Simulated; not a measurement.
SnPt3:

```
Pt Sn
1.0
     4.00000    0.00000    0.00000
     0.00000    4.00000    0.00000
     0.00000    0.00000    4.00000
Pt Sn
3 1
Direct
  0.50000 0.50000 0.00000
  0.50000 0.00000 0.50000
  0.00000 0.50000 0.50000
  0.00000 0.00000 0.00000
```

Base run:

```yaml
Program: an electronic-structure code
Functional: PBEsol
Potentials_or_basis: all-electron LAPW, scalar-relativistic
Cutoff: 258 eV
Density_cutoff: 1032 eV
Basis_error_allowed: 0.001 eV/atom
k_mesh: 7 × 7 × 7
Occupations: fermi-dirac, width 0.05 eV
Spin: no spin polarisation
```

Its results: pressure 1.0 GPa.

Problem. The run is repeated on the same cell with these changes: functional from PBEsol to LDA; basis error allowed from 0.001 eV/atom to 0.002 eV/atom. What comes out?

Solution. Pressure -3.6 GPa.

Not every run made on this cell is shown here.

Cost: of two timed runs behind this (inputs of 4 atoms), the shorter needed 28 s of wall time and the longer 33 s, on 2 threads of Arm Neoverse V1 or Intel Xeon Platinum 8259CL (Skylake/Cascade Lake). The hosts were shared, and the program was a development build.
